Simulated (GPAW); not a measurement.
# HgSe (F-43m) in GPAW: a series of runs, part 2 of 3

GPAW 26.7.0. The steps go on from the part before.

**3. RPA correlation energy, PBE (volume scaled by 1.08)**

File run.py:

```python
import numpy as np
from ase.io import read
from ase.units import Bohr, Ha
from gpaw import GPAW, PW, setup_paths
from gpaw.hybrids.energy import non_self_consistent_energy
from gpaw.xc.rpa import RPACorrelation

setup_paths.insert(0, '.')

atoms = read('POSCAR')

for x in [1.0]:
    ecuts = np.array([160.0, 200.0, 250])
    a = atoms.copy()
    a.set_cell(atoms.cell * x**(1 / 3), scale_atoms=True)
    calc = GPAW(mode=PW(400),
                xc='PBE',
                kpts={'size': (3, 3, 3), 'gamma': True},
                occupations={'name': 'fermi-dirac', 'width': 0.05},
                nbands=18,
                convergence={'density': 1e-06},
                maxiter=150,
                txt=f'gs-{x:.2f}.txt')
    a.calc = calc
    dft = a.get_potential_energy(force_consistent=True)
    calc.write(f'gs-{x:.2f}.gpw')
    exx = non_self_consistent_energy(calc, 'EXX').sum()
    calc.diagonalize_full_hamiltonian(nbands=int(a.get_volume() / Bohr**3 * (ecuts[-1] / Ha)**1.5 * 2**0.5 / 3 / np.pi**2) + 30)
    calc.write(f'full-{x:.2f}.gpw', mode='all')
    ec = RPACorrelation(f'full-{x:.2f}.gpw', ecut=ecuts, nfrequencies=16, skip_gamma=True, frequency_scale=2.5, txt=f'rpa-{x:.2f}.txt').calculate()
    slope, ec_inf = np.polyfit(ecuts**-1.5, ec, 1)
    print(f'V = {a.get_volume():.4f} A^3: DFT {dft:.5f}, EXX {exx:.5f}, correlation', *ec.round(5), f'extrapolated {ec_inf:.5f}, total {exx + ec_inf:.5f} eV', flush=True)
```

File POSCAR:

```
HgSe
1.0
    0.0000000000      3.1179701412      3.1179701412
    3.1179701412      0.0000000000      3.1179701412
    3.1179701412      3.1179701412      0.0000000000
Hg Se
1 1
Direct
    0.0000000000      0.0000000000      0.0000000000
    0.7500000000      0.7500000000      0.7500000000
```

Potentials or basis: PAW data sets generated in the run's folder for this functional, pw.

Run with:

```sh
> gpaw-setup -x -f PBE Hg Se
> OMP_NUM_THREADS=1 python run.py
```

Standard output:

```text
Using integrator: PointIntegrator
FrequencyDescriptor(from 0.000+0.000j to 0.000+800.000j eV, 16 points)
Nonperiodic BCs:  [False False False]
Using integrator: PointIntegrator
FrequencyDescriptor(from 0.000+0.000j to 0.000+800.000j eV, 16 points)
Nonperiodic BCs:  [False False False]
Integrating chi0 body.

Symmetries of q_c:
    Direct symmetries (Uq -> q): 2
    Indirect symmetries (TUq -> q): 2
In total 4 allowed symmetries.

  ( 1  0  0)  ( 0  1  0)  (-1  0  1)  ( 0 -1  1)
  ( 0  1  0)  ( 1  0  0)  ( 0 -1  1)  (-1  0  1)
  ( 0  0  1)  ( 0  0  1)  ( 0  0  1)  ( 0  0  1)

12 groups of equivalent kpoints. 55.55555555555556% reduction.

Integral kind: hermitian response function
Integrating chi0 body.

Symmetries of q_c:
    Direct symmetries (Uq -> q): 2
    Indirect symmetries (TUq -> q): 2
In total 4 allowed symmetries.

  ( 1  0  0)  ( 0  1  0)  (-1  0  1)  ( 0 -1  1)
  ( 0  1  0)  ( 1  0  0)  ( 0 -1  1)  (-1  0  1)
  ( 0  0  1)  ( 0  0  1)  ( 0  0  1)  ( 0  0  1)

12 groups of equivalent kpoints. 55.55555555555556% reduction.

Integral kind: hermitian response function
Integrating chi0 body.

Symmetries of q_c:
    Direct symmetries (Uq -> q): 2
    Indirect symmetries (TUq -> q): 2
In total 4 allowed symmetries.

  ( 1  0  0)  ( 0  1  0)  (-1  0  1)  ( 0 -1  1)
  ( 0  1  0)  ( 1  0  0)  ( 0 -1  1)  (-1  0  1)
  ( 0  0  1)  ( 0  0  1)  ( 0  0  1)  ( 0  0  1)

12 groups of equivalent kpoints. 55.55555555555556% reduction.

Integral kind: hermitian response function
Integrating chi0 body.

Symmetries of q_c:
    Direct symmetries (Uq -> q): 4
    Indirect symmetries (TUq -> q): 4
In total 8 allowed symmetries.

  ( 1  0  0)  ( 1  0 -1)  ( 0  1  0)  ( 0  1 -1)  ( 0  1 -1)  ( 0  1  0)
  ( 0  1  0)  ( 0  1 -1)  ( 1  0  0)  ( 1  0 -1)  ( 0  1  0)  ( 0  1 -1)
  ( 0  0  1)  ( 0  0 -1)  ( 0  0  1)  ( 0  0 -1)  (-1  1  0)  (-1  1  0)

  ( 1  0 -1)  ( 1  0  0)
  ( 1  0  0)  ( 1  0 -1)
  ( 1 -1  0)  ( 1 -1  0)

9 groups of equivalent kpoints. 66.66666666666667% reduction.

Integral kind: hermitian response function
Integrating chi0 body.

Symmetries of q_c:
    Direct symmetries (Uq -> q): 4
    Indirect symmetries (TUq -> q): 4
In total 8 allowed symmetries.

  ( 1  0  0)  ( 1  0 -1)  ( 0  1  0)  ( 0  1 -1)  ( 0  1 -1)  ( 0  1  0)
  ( 0  1  0)  ( 0  1 -1)  ( 1  0  0)  ( 1  0 -1)  ( 0  1  0)  ( 0  1 -1)
  ( 0  0  1)  ( 0  0 -1)  ( 0  0  1)  ( 0  0 -1)  (-1  1  0)  (-1  1  0)

  ( 1  0 -1)  ( 1  0  0)
  ( 1  0  0)  ( 1  0 -1)
  ( 1 -1  0)  ( 1 -1  0)

9 groups of equivalent kpoints. 66.66666666666667% reduction.

Integral kind: hermitian response function
Integrating chi0 body.

Symmetries of q_c:
    Direct symmetries (Uq -> q): 4
    Indirect symmetries (TUq -> q): 4
In total 8 allowed symmetries.

  ( 1  0  0)  ( 1  0 -1)  ( 0  1  0)  ( 0  1 -1)  ( 0  1 -1)  ( 0  1  0)
  ( 0  1  0)  ( 0  1 -1)  ( 1  0  0)  ( 1  0 -1)  ( 0  1  0)  ( 0  1 -1)
  ( 0  0  1)  ( 0  0 -1)  ( 0  0  1)  ( 0  0 -1)  (-1  1  0)  (-1  1  0)

  ( 1  0 -1)  ( 1  0  0)
  ( 1  0  0)  ( 1  0 -1)
  ( 1 -1  0)  ( 1 -1  0)

9 groups of equivalent kpoints. 66.66666666666667% reduction.

Integral kind: hermitian response function
Integrating chi0 body.

Symmetries of q_c:
    Direct symmetries (Uq -> q): 6
    Indirect symmetries (TUq -> q): 0
In total 6 allowed symmetries.
[... 29 lines left out ...]
  ( 1  0  0)  ( 1  0  0)  ( 0  1  0)  ( 0  1  0)  ( 0  0  1)  ( 0  0  1)
  ( 0  1  0)  ( 0  0  1)  ( 1  0  0)  ( 0  0  1)  ( 1  0  0)  ( 0  1  0)
  ( 0  0  1)  ( 0  1  0)  ( 0  0  1)  ( 1  0  0)  ( 0  1  0)  ( 1  0  0)

10 groups of equivalent kpoints. 62.96296296296296% reduction.

Integral kind: hermitian response function
```

stdout:

```text
IBZ(<points: 4, symmetries: 24>)
Occupied bands: 13
DFT energy: -4.60791191927523 eV
minus DFT-XC energy: 7.332744511092855 eV
Core-core contribution:         -11770.294
Valence-core contribution:        -206.366
Valence-valence contribution:     -317.382
V = 60.6242 A^3: DFT -4.61145, EXX 165.52953, correlation -17.09935 -17.69854 -18.10892 extrapolated -19.17349, total 146.35604 eV
```

rpa-1.00.txt:

```text
Non-self-consistent RPA correlation energy

Atoms                          : HgSe
Ground state XC functional     : PBE
Valence electrons              : 24
Number of bands                : 574
Number of spins                : 1
Number of k-points             : 27
Number of irreducible k-points : 4
Number of irreducible q-points : 4

    q: [0.0000 0.0000 0.0000] - weight: 0.037
    q: [0.3333 0.3333 0.6667] - weight: 0.444
    q: [0.3333 0.3333 0.0000] - weight: 0.222
    q: [0.3333 0.3333 0.3333] - weight: 0.296

Analytical coupling constant integration

Frequencies
    Gauss-Legendre integration with 16 frequency points
    Transformed from [0,oo] to [0,1] using e^[-aw^(1/B)]
    Highest frequency point at 800.0 eV and B=2.5

    G-vector decomposition        : 1

Response function bands : Equal to number of plane waves
Plane wave cutoffs (eV) : 160.000 200.000 250.000
No Coulomb truncation

Not calculating E_c(q) at Gamma
# 1
q = [0.333 0.333 0.667]
E_cut = 160 eV / Bands = 284:
E_c(q) = -17.573 eV
E_cut = 200 eV / Bands = 389:
E_c(q) = -18.188 eV
E_cut = 250 eV / Bands = 528:
E_c(q) = -18.580 eV

# 2
q = [0.333 0.333 0.000]
E_cut = 160 eV / Bands = 274:
E_c(q) = -17.792 eV
E_cut = 200 eV / Bands = 387:
E_c(q) = -18.466 eV
E_cut = 250 eV / Bands = 556:
E_c(q) = -18.928 eV

# 3
q = [0.333 0.333 0.333]
E_cut = 160 eV / Bands = 287:
E_c(q) = -18.007 eV
E_cut = 200 eV / Bands = 389:
E_c(q) = -18.602 eV
E_cut = 250 eV / Bands = 555:
E_c(q) = -19.052 eV

==========================================================

Total correlation energy:
   160:   -17.0993 eV
   200:   -17.6985 eV
   250:   -18.1089 eV

Extrapolated energies:
   160 - 200:  -19.206 eV
   200 - 250:  -19.141 eV
```

Results:

```yaml
Free_energy: -4.6114 eV
Band_gap_on_the_k_mesh_mean-field_level: none (metal or under the smearing width)
```

Caveat: the k mesh is coarse (spacing up to 0.58 Å⁻¹), so the values aren't converged; RPA of a metal hangs on this mesh.

**4. RPA correlation energy, PBE (volume scaled by 1.08)**

Changes to run.py since step 3:

```diff
@@ -12,3 +12,3 @@
 for x in [1.0]:
-    ecuts = np.array([160.0, 200.0, 250])
+    ecuts = np.array([128.0, 160.0, 200])
     a = atoms.copy()
@@ -29,3 +29,3 @@
     calc.write(f'full-{x:.2f}.gpw', mode='all')
-    ec = RPACorrelation(f'full-{x:.2f}.gpw', ecut=ecuts, nfrequencies=16, skip_gamma=True, frequency_scale=2.5, txt=f'rpa-{x:.2f}.txt').calculate()
+    ec = RPACorrelation(f'full-{x:.2f}.gpw', ecut=ecuts, nfrequencies=12, skip_gamma=True, frequency_scale=2.5, txt=f'rpa-{x:.2f}.txt').calculate()
     slope, ec_inf = np.polyfit(ecuts**-1.5, ec, 1)
```

POSCAR is that of step 3.

Potentials or basis: PAW data sets generated in the run's folder for this functional, pw.

Run with:

```sh
> gpaw-setup -x -f PBE Hg Se
> OMP_NUM_THREADS=1 python run.py
```

Standard output:

```text
Using integrator: PointIntegrator
FrequencyDescriptor(from 0.000+0.000j to 0.000+800.000j eV, 12 points)
Nonperiodic BCs:  [False False False]
Using integrator: PointIntegrator
FrequencyDescriptor(from 0.000+0.000j to 0.000+800.000j eV, 12 points)
Nonperiodic BCs:  [False False False]
Integrating chi0 body.

Symmetries of q_c:
    Direct symmetries (Uq -> q): 2
    Indirect symmetries (TUq -> q): 2
In total 4 allowed symmetries.

  ( 1  0  0)  ( 0  1  0)  (-1  0  1)  ( 0 -1  1)
  ( 0  1  0)  ( 1  0  0)  ( 0 -1  1)  (-1  0  1)
  ( 0  0  1)  ( 0  0  1)  ( 0  0  1)  ( 0  0  1)

12 groups of equivalent kpoints. 55.55555555555556% reduction.

Integral kind: hermitian response function
Integrating chi0 body.

Symmetries of q_c:
    Direct symmetries (Uq -> q): 2
    Indirect symmetries (TUq -> q): 2
In total 4 allowed symmetries.

  ( 1  0  0)  ( 0  1  0)  (-1  0  1)  ( 0 -1  1)
  ( 0  1  0)  ( 1  0  0)  ( 0 -1  1)  (-1  0  1)
  ( 0  0  1)  ( 0  0  1)  ( 0  0  1)  ( 0  0  1)

12 groups of equivalent kpoints. 55.55555555555556% reduction.

Integral kind: hermitian response function
Integrating chi0 body.

Symmetries of q_c:
    Direct symmetries (Uq -> q): 2
    Indirect symmetries (TUq -> q): 2
In total 4 allowed symmetries.

  ( 1  0  0)  ( 0  1  0)  (-1  0  1)  ( 0 -1  1)
  ( 0  1  0)  ( 1  0  0)  ( 0 -1  1)  (-1  0  1)
  ( 0  0  1)  ( 0  0  1)  ( 0  0  1)  ( 0  0  1)

12 groups of equivalent kpoints. 55.55555555555556% reduction.

Integral kind: hermitian response function
Integrating chi0 body.

Symmetries of q_c:
    Direct symmetries (Uq -> q): 4
    Indirect symmetries (TUq -> q): 4
In total 8 allowed symmetries.

  ( 1  0  0)  ( 1  0 -1)  ( 0  1  0)  ( 0  1 -1)  ( 0  1 -1)  ( 0  1  0)
  ( 0  1  0)  ( 0  1 -1)  ( 1  0  0)  ( 1  0 -1)  ( 0  1  0)  ( 0  1 -1)
  ( 0  0  1)  ( 0  0 -1)  ( 0  0  1)  ( 0  0 -1)  (-1  1  0)  (-1  1  0)

  ( 1  0 -1)  ( 1  0  0)
  ( 1  0  0)  ( 1  0 -1)
  ( 1 -1  0)  ( 1 -1  0)

9 groups of equivalent kpoints. 66.66666666666667% reduction.

Integral kind: hermitian response function
Integrating chi0 body.

Symmetries of q_c:
    Direct symmetries (Uq -> q): 4
    Indirect symmetries (TUq -> q): 4
In total 8 allowed symmetries.

  ( 1  0  0)  ( 1  0 -1)  ( 0  1  0)  ( 0  1 -1)  ( 0  1 -1)  ( 0  1  0)
  ( 0  1  0)  ( 0  1 -1)  ( 1  0  0)  ( 1  0 -1)  ( 0  1  0)  ( 0  1 -1)
  ( 0  0  1)  ( 0  0 -1)  ( 0  0  1)  ( 0  0 -1)  (-1  1  0)  (-1  1  0)

  ( 1  0 -1)  ( 1  0  0)
  ( 1  0  0)  ( 1  0 -1)
  ( 1 -1  0)  ( 1 -1  0)

9 groups of equivalent kpoints. 66.66666666666667% reduction.

Integral kind: hermitian response function
Integrating chi0 body.

Symmetries of q_c:
    Direct symmetries (Uq -> q): 4
    Indirect symmetries (TUq -> q): 4
In total 8 allowed symmetries.

  ( 1  0  0)  ( 1  0 -1)  ( 0  1  0)  ( 0  1 -1)  ( 0  1 -1)  ( 0  1  0)
  ( 0  1  0)  ( 0  1 -1)  ( 1  0  0)  ( 1  0 -1)  ( 0  1  0)  ( 0  1 -1)
  ( 0  0  1)  ( 0  0 -1)  ( 0  0  1)  ( 0  0 -1)  (-1  1  0)  (-1  1  0)

  ( 1  0 -1)  ( 1  0  0)
  ( 1  0  0)  ( 1  0 -1)
  ( 1 -1  0)  ( 1 -1  0)

9 groups of equivalent kpoints. 66.66666666666667% reduction.

Integral kind: hermitian response function
Integrating chi0 body.

Symmetries of q_c:
    Direct symmetries (Uq -> q): 6
    Indirect symmetries (TUq -> q): 0
In total 6 allowed symmetries.
[... 29 lines left out ...]
  ( 1  0  0)  ( 1  0  0)  ( 0  1  0)  ( 0  1  0)  ( 0  0  1)  ( 0  0  1)
  ( 0  1  0)  ( 0  0  1)  ( 1  0  0)  ( 0  0  1)  ( 1  0  0)  ( 0  1  0)
  ( 0  0  1)  ( 0  1  0)  ( 0  0  1)  ( 1  0  0)  ( 0  1  0)  ( 1  0  0)

10 groups of equivalent kpoints. 62.96296296296296% reduction.

Integral kind: hermitian response function
```

stdout:

```text
IBZ(<points: 4, symmetries: 24>)
Occupied bands: 13
DFT energy: -4.60791191927523 eV
minus DFT-XC energy: 7.332744511092855 eV
Core-core contribution:         -11770.294
Valence-core contribution:        -206.366
Valence-valence contribution:     -317.382
V = 60.6242 A^3: DFT -4.61145, EXX 165.52953, correlation -16.30974 -17.0994 -17.69859 extrapolated -19.14579, total 146.38374 eV
```

rpa-1.00.txt:

```text
Non-self-consistent RPA correlation energy

Atoms                          : HgSe
Ground state XC functional     : PBE
Valence electrons              : 24
Number of bands                : 419
Number of spins                : 1
Number of k-points             : 27
Number of irreducible k-points : 4
Number of irreducible q-points : 4

    q: [0.0000 0.0000 0.0000] - weight: 0.037
    q: [0.3333 0.3333 0.6667] - weight: 0.444
    q: [0.3333 0.3333 0.0000] - weight: 0.222
    q: [0.3333 0.3333 0.3333] - weight: 0.296

Analytical coupling constant integration

Frequencies
    Gauss-Legendre integration with 12 frequency points
    Transformed from [0,oo] to [0,1] using e^[-aw^(1/B)]
    Highest frequency point at 800.0 eV and B=2.5

    G-vector decomposition        : 1

Response function bands : Equal to number of plane waves
Plane wave cutoffs (eV) : 128.000 160.000 200.000
No Coulomb truncation

Not calculating E_c(q) at Gamma
# 1
q = [0.333 0.333 0.667]
E_cut = 128 eV / Bands = 196:
E_c(q) = -16.712 eV
E_cut = 160 eV / Bands = 284:
E_c(q) = -17.573 eV
E_cut = 200 eV / Bands = 389:
E_c(q) = -18.188 eV

# 2
q = [0.333 0.333 0.000]
E_cut = 128 eV / Bands = 202:
E_c(q) = -17.090 eV
E_cut = 160 eV / Bands = 274:
E_c(q) = -17.792 eV
E_cut = 200 eV / Bands = 387:
E_c(q) = -18.466 eV

# 3
q = [0.333 0.333 0.333]
E_cut = 128 eV / Bands = 198:
E_c(q) = -17.160 eV
E_cut = 160 eV / Bands = 287:
E_c(q) = -18.008 eV
E_cut = 200 eV / Bands = 389:
E_c(q) = -18.602 eV

==========================================================

Total correlation energy:
   128:   -16.3097 eV
   160:   -17.0994 eV
   200:   -17.6986 eV

Extrapolated energies:
   128 - 160:  -19.086 eV
   160 - 200:  -19.206 eV
```

What came out:

- Free energy: -4.6114 eV
- Band gap on the k mesh, mean-field level: none (metal or under the smearing width)

Caveat: the k mesh is coarse (spacing up to 0.58 Å⁻¹), so the values aren't converged; RPA of a metal hangs on this mesh. Spin-orbit coupling is left out, which matters for the levels of Hg.

(Part 2 of 3 ends here.)
